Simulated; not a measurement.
A run of the program is set up as follows.

File input.yaml:

```yaml
crystal:
  lattice:
    - [-1.6600964644, 1.6600964644, 4.0931896642]
    - [1.6600964644, -1.6600964644, 4.0931896642]
    - [1.6600964644, 1.6600964644, -4.0931896642]
  atoms:
    - { symbol: Mo, position: [0.0, 0.0, 0.0] }
    - { symbol: Ge, position: [0.33832571, 0.33832571, 0.0] }
    - { symbol: Ge, position: [0.66167429, 0.66167429, 0.0] }
hamiltonian:
  xc: pbesol
  pseudopotentials: { kind: paw }
kpoints:
  mp_grid: { grid: [11, 11, 11] }
  band_path:
    path:
      - [[0.0, 0.0, 0.0], [-0.5, 0.5, 0.0], [-0.5, 0.5, -0.082245646], [-0.291122823, 0.291122823, -0.291122823], [0.0, 0.0, 0.0], [0.5, 0.5, -0.5], [0.291122823, 0.708877177, -0.708877177], [0.0, 0.5, -0.5], [-0.25, 0.75, -0.25], [0.082245646, 0.917754354, -0.5], [0.5, 0.5, -0.5]]
      - [[-0.5, 0.5, 0.0], [-0.25, 0.75, -0.25]]
    npoints: 14
scf:
  occupations: { method: fermi_dirac, width: 0.05 }
  n_extra_bands: 7
output:
  forces: true
  stress: true
  eigenvalues: true
  fatbands: true
  write_density: true
  write_potential: true
  elf: true
  volumetric_format: npy
```

Potentials or basis: built-in PAW.

Run with:

```bash
$ dft run input.yaml --threads 2 --pin off --max-ram 5632MiB --backend cpu --events-out ev --progress --plain --runs-dir out
```

Q: Predict the pressure.

A: -2.3 GPa.

Q: What does it give for the band gap on the k mesh?

A: None (metal or under the smearing width).

Levels at the corners of the path, in eV from the Fermi level:
```tsv
point	band 19	band 20	band 21	band 22	band 23	band 24
Γ	-2.31	-2.31	0.41	2.80	3.61	3.63
X	-3.95	-2.66	-1.05	1.87	2.08	3.13
Y	-3.97	-2.54	-1.60	1.57	1.92	1.97
S	-2.23	-2.09	-0.07	1.36	3.43	3.70
Γ	-2.31	-2.31	0.41	2.80	3.61	3.63
Z	-0.50	-0.50	-0.37	-0.37	0.44	3.01
S1	-2.23	-2.09	-0.07	1.36	3.43	3.70
N	-2.27	-2.14	-0.12	1.82	2.81	3.54
P	-2.63	-1.85	-1.85	-0.15	1.87	3.90
Y1	-3.97	-2.54	-1.60	1.57	1.92	1.97
Z	-0.50	-0.50	-0.37	-0.37	0.44	3.01
X	-3.95	-2.66	-1.05	1.87	2.08	3.13
P	-2.63	-1.85	-1.85	-0.15	1.87	3.90
```

Caveat: the PAW data sets come from PBE, with cores solved anew for the run's functional, which leaves a small shift of forces and pressure.
